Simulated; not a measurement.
Computed with an electronic-structure code, DFT PBE, scalar-relativistic, plane waves, PAW.

Settings: cutoff 420 eV, Γ-centred mesh 10×10×12 on the computed 4-atom cell, Gaussian smearing of 0.10 eV; no spin polarisation.

```yaml
crystal:
  lattice:
    - [2.29459, -5.12320, -0.32385]
    - [2.29459, 5.12320, 0.32385]
    - [0.00000, 0.23460, 4.04122]
  atoms:
    - { symbol: Ca, position: [0.64242, 0.35758, 0.23672] }
    - { symbol: Ca, position: [0.35758, 0.64242, 0.76328] }
    - { symbol: Si, position: [0.92477, 0.07523, 0.25642] }
    - { symbol: Si, position: [0.07523, 0.92477, 0.74358] }
```

Problem. Is this geometry at equilibrium? Which atom feels the largest force?

Solution. It isn't. Atom 3 (Si) feels (0.00, -0.47, -0.70) eV/Å, 0.844 eV/Å in size, and symmetry-related atoms feel the same size.

Problem. Give all forces and the stress.

Solution.
| atom | Fx | Fy | Fz |
| --- | --- | --- | --- |
| Ca1 | 0.000 | 0.399 | 0.354 |
| Ca2 | 0.000 | -0.399 | -0.354 |
| Si3 | 0.000 | -0.467 | -0.704 |
| Si4 | 0.000 | 0.467 | 0.704 |
Stress (GPa, compression positive):
```
-0.58  0.00  0.00
 0.00  5.47 -6.31
 0.00 -6.31 -1.79
```

The PBE single point behind this (4 atoms in its input) needed 75 s on one thread (processor not recorded). The program was a development build.
